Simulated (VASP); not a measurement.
# BeSe: convergence, cohesive energy

BeSe, F-43m (no. 216), 2 atoms in the cell. SCAN; PAW potentials Se, Be (PBE set). VASP 6.6.1.

Wanted: cohesive energy within 0.01 eV/atom.

Starting geometry: cell relaxed first with the same functional.

The series start from Cutoff ENCUT (eV): 320; box of the atom (Å): 12; SIGMA of the atom: 0.002; ALGO of the atom: All; k spacing (1/Å): 0.3; SIGMA of the crystal: 0.05; PREC: Accurate; LASPH: .TRUE.. Each series keeps the choices made before it, and each single choice may use up half of a tolerance. Times cover all steps of a run.

## Cutoff ENCUT (eV)

| Cutoff ENCUT (eV) | Cohesive energy (eV/atom) | Time (s) |
|---|---|---|
| 200 | 4.107 | 108 |
| 250 | 4.116 | 153 |
| 290 | 4.117 | 180 |
| 320 | 4.117 | 228 |
| 380 | 4.116 | 281 |
| 450 (reference) | 4.116 | 315 |

## Box of the atom (Å)

| Box of the atom (Å) | Cohesive energy (eV/atom) | Time (s) |
|---|---|---|
| 6 | 4.038 | 68 |
| 8 | 4.113 | 73 |
| 10 | 4.116 | 122 |
| 12 | 4.116 | 153 |
| 15 (reference) | 4.116 | 238 |

## SIGMA of the atom

| SIGMA of the atom | Cohesive energy (eV/atom) | Time (s) |
|---|---|---|
| 0.2 | 4.113 | 150 |
| 0.1 | 4.113 | 118 |
| 0.05 | 4.113 | 71 |
| 0.01 | 4.113 | 47 |
| 0.002 (reference) | 4.113 | 73 |

These runs use the 8 × 8 × 8 mesh.

## ALGO of the atom

| ALGO of the atom | Cohesive energy (eV/atom) | Time (s) |
|---|---|---|
| All | 4.113 | 150 |
| Normal | 4.275 | 75 |
| Normal, gentle mixing | 4.275 | 52 |
| Damped | 4.110 | 41 |

## k spacing (1/Å)

| k spacing (1/Å) | Cohesive energy (eV/atom) | Time (s) |
|---|---|---|
| 0.8 | 3.974 | 37 |
| 0.55 | 4.081 | 39 |
| 0.4 | 4.109 | 40 |
| 0.3 | 4.110 | 41 |
| 0.2 (reference) | 4.111 | 43 |

## SIGMA of the crystal

| SIGMA of the crystal | Cohesive energy (eV/atom) | Time (s) |
|---|---|---|
| 0.2 | 4.109 | 40 |
| 0.1 | 4.109 | 40 |
| 0.05 | 4.109 | 40 |
| 0.01 (reference) | 4.109 | 40 |

These runs use the 6 × 6 × 6 mesh.

## PREC

| PREC | Cohesive energy (eV/atom) | Time (s) |
|---|---|---|
| Accurate | 4.109 | 40 |
| Normal | 4.106 | 72 |

## LASPH

| LASPH | Cohesive energy (eV/atom) | Time (s) |
|---|---|---|
| .TRUE. | 4.109 | 40 |
| .FALSE. | 4.056 | 25 |

## Question

The rows run from the loosest to the tightest (no order: ALGO of the atom, PREC, LASPH). For each series: choose the loosest value from which every tighter one stays within half of the tolerance; where there is no order, keep the first row unless others stay within half of the tolerance and take at least 30 % less time, and then take the fastest.

## Answer

- Cutoff ENCUT (eV): 250
- box of the atom (Å): 8
- SIGMA of the atom: 0.2
- ALGO of the atom: Damped
- k spacing (1/Å): 0.4
- SIGMA of the crystal: 0.2
- PREC: Accurate
- LASPH: .TRUE.

## All choices together

| Input | Cohesive energy (eV/atom) | Time (s) |
|---|---|---|
| program defaults with spin kept, atom in an 8 A box (naive) | 4.281 | 22 |
| chosen settings | 4.109 | 40 |
| reference settings throughout | 4.117 | 420 |

The tolerance is met.

## The input

INCAR.step1:
```
PREC = Accurate
ENCUT = 250
EDIFF = 1E-6
ISMEAR = 0
SIGMA = 0.2
LREAL = False
LASPH = True
ALGO = Damped
NELM = 300
LWAVE = False
LCHARG = False
METAGGA = SCAN
LMIXTAU = True
ISYM = 0
ISPIN = 2
MAGMOM = 2
LMAXMIX = 4
NBANDS = 9
TIME = 0.3
```

INCAR.step2, as INCAR.step1 but for:
```
- MAGMOM = 2
- NBANDS = 9
+ MAGMOM = 0
+ NBANDS = 7
```

INCAR.step3:
```
PREC = Accurate
ENCUT = 250
EDIFF = 1E-6
ISMEAR = 0
SIGMA = 0.2
LREAL = False
LASPH = True
ALGO = Normal
NELM = 120
LWAVE = False
LCHARG = False
METAGGA = SCAN
LMIXTAU = True
KPAR = 4
```

KPOINTS.step1:
```
Automatic mesh
0
Gamma
  1 1 1
  0 0 0
```

KPOINTS.step3:
```
Automatic mesh
0
Gamma
  6 6 6
  0 0 0
```

POSCAR.step1:
```
Se
1.0
    8.0000000000      0.0000000000      0.0000000000
    0.0000000000      8.4000000000      0.0000000000
    0.0000000000      0.0000000000      8.8000000000
Se
1
Direct
    0.5000000000      0.5000000000      0.5000000000
```

POSCAR.step2:
```
Be
1.0
    8.0000000000      0.0000000000      0.0000000000
    0.0000000000      8.4000000000      0.0000000000
    0.0000000000      0.0000000000      8.8000000000
Be
1
Direct
    0.5000000000      0.5000000000      0.5000000000
```

POSCAR.step3:
```
BeSe
1.0
    3.6434265537      0.0000000000      0.0000000000
    1.8217132768      3.1552999523      0.0000000000
    1.8217132768      1.0517666508      2.9748453239
Se Be
1 1
Direct
    0.7500000000      0.7500000000      0.7500000000
    0.0000000000      0.0000000000      0.0000000000
```

Commands (each step's output is kept before the next begins):
```
cat potpaw_PBE.64/Se/POTCAR > POTCAR
cp INCAR.step1 INCAR
cp KPOINTS.step1 KPOINTS
cp POSCAR.step1 POSCAR
mpirun -np 4 vasp_gam > vasp.out
cat potpaw_PBE.64/Be/POTCAR > POTCAR
rm WAVECAR CHG
cp INCAR.step2 INCAR
cp POSCAR.step2 POSCAR
mpirun -np 4 vasp_gam > vasp.out
cat potpaw_PBE.64/Se/POTCAR potpaw_PBE.64/Be/POTCAR > POTCAR
rm WAVECAR CHG
cp INCAR.step3 INCAR
cp KPOINTS.step3 KPOINTS
cp POSCAR.step3 POSCAR
mpirun -np 4 vasp_std > vasp.out
```

Limits: Cutoff errors partly cancel between the atoms and the whole.

The chosen input took VASP 6.6.1 40 s on 4 cores (Intel Xeon Platinum 8488C (Sapphire Rapids)), a shared host.

## An input that fails: free atom without spin

It runs to its end, but against the unchanged starting input it is off by 0.686 eV/atom in the cohesive energy.

Changes against the starting input:
```
(step 1)
- ISPIN = 2
- MAGMOM = 2
(step 2)
- ISPIN = 2
- MAGMOM = 0
```
